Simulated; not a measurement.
**AgB₂ under pressure: fit and missing row**

AgB₂, P6/mmm, a = 3.022 Å, c = 4.057 Å. The structure is a COD entry; whether it is the stable form wasn't checked. The program: PBE, PAW, 420 eV, Γ-centred 18×18×10 mesh on 3 atoms, Gaussian smearing 0.10 eV; no spin polarisation. Cell and atoms are relaxed at each pressure, and no other structure is tried, so the rows at high pressure may lie past a change of phase.

```
V (Å³/atom) P (GPa)
      8.387    59.99
      9.203    30.01
      9.805    14.98
          ?     7.94
     10.483     3.00
     10.699    -0.01
     10.945    -3.00
```

Question: Take V0 = 10.699 Å³/atom, count pressures from its P0 = -0.01 GPa, fit the third-order Birch–Murnaghan form to the other rows, and predict the missing volume.

Answer: With the Eulerian strain f = ½[(V0/V)^(2/3) − 1] and y = (P − P0)/[3f(1 + 2f)^(5/2)], the form is the line y = B0 + 1.5 B0 (B0′ − 4) f. Rows (f, y): 0.08811, 151.3; 0.05281, 147.4; 0.02995, 144.3; 0.00684, 141.8; -0.00752, 137.7. Means f = 0.03404, y = 144.50; Σ(Δf)² = 0.005760, ΣΔfΔy = 0.7790; the slope is their ratio. y = 139.9 + 135.2 f GPa, so B0 = 139.9 GPa and B0′ = 4 + 2 × (135.2)/(3 × 139.9) = 4.64. P = 7.94 GPa is met at f = 0.01713 (y = 142.22), so V = V0 (1 + 2f)^(−3/2) = 10.172 Å³/atom. The run gave 10.173 Å³/atom, so the fit is 0.001 Å³/atom too low, within the rms miss on the fitted rows (0.003 Å³/atom).

The mesh isn't the same in all rows (18×18×10, 18×18×12).

Run times: 7 of the runs behind this (inputs of 3 atoms) needed 28 to 51 s of wall time each (median 32 s), on one thread of Arm Neoverse V1 or Intel Xeon at 2.5 GHz (Skylake/Cascade Lake). For example: PBE cell relaxation, 48 s. Launch command: `dft run input.yaml --threads 1 --pin off --max-ram 2560MiB --backend cpu --events-out ev --progress --plain --runs-dir out`. The hosts were shared, and the program was a development build.
